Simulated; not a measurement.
## TiO2 (I4_1/amd), one atom moved along a line

Level of theory: DFT PBE+U, scalar-relativistic, plane waves, PAW. Cutoff 420 eV, Γ-centred 8×8×8 k-points, Gaussian smearing of 0.05 eV. U_eff on d shells: Ti 4 eV. No spin polarisation. Energies are free energies at this smearing, counted from the undisturbed cell; pressure is positive in compression.

Reference structure (relaxed at this level):

```yaml
crystal:
  lattice:
    - [-1.90894, 1.90894, 4.88836]
    - [1.90894, -1.90894, 4.88836]
    - [1.90894, 1.90894, -4.88836]
  atoms:
    - { symbol: Ti, position: [0.00000, 0.00000, 0.00000] }
    - { symbol: Ti, position: [0.75000, 0.25000, 0.50000] }
    - { symbol: O, position: [0.20528, 0.20528, 0.00000] }
    - { symbol: O, position: [0.95528, 0.45528, 0.50000] }
    - { symbol: O, position: [0.54472, 0.04472, 0.50000] }
    - { symbol: O, position: [0.79472, 0.79472, 0.00000] }
```

Atom 3 (O) is moved by x along the Cartesian unit vector (0.577, 0.577, 0.577); the cell and all other atoms stay fixed.

| x (Å) | ΔE (meV/cell) | force along x on the moved atoms (eV/Å) | pressure (GPa) | gap on the mesh (eV) |
| --- | --- | --- | --- | --- |
| -0.1000 | 51.8 | 1.05 | 1.0 | 2.71 |
| -0.0600 | 18.4 | 0.62 | 0.5 | 2.68 |
| 0.0000 | 0.0 | 0.00 | 0.0 | 2.65 |
| 0.0800 | 31.6 | -0.78 | -0.3 | 2.59 |

Time and hardware: of two of the runs behind this (PBE+U single point; inputs of 6 atoms), the shorter took 9.7 s of wall time and the longer 70 s, on one thread of Arm Neoverse V2. Launch command: `dft run input.yaml --threads 1 --pin off --max-ram 2560MiB --backend cpu --events-out ev --progress --plain --runs-dir out`. The hosts were shared, and the program was a development build.
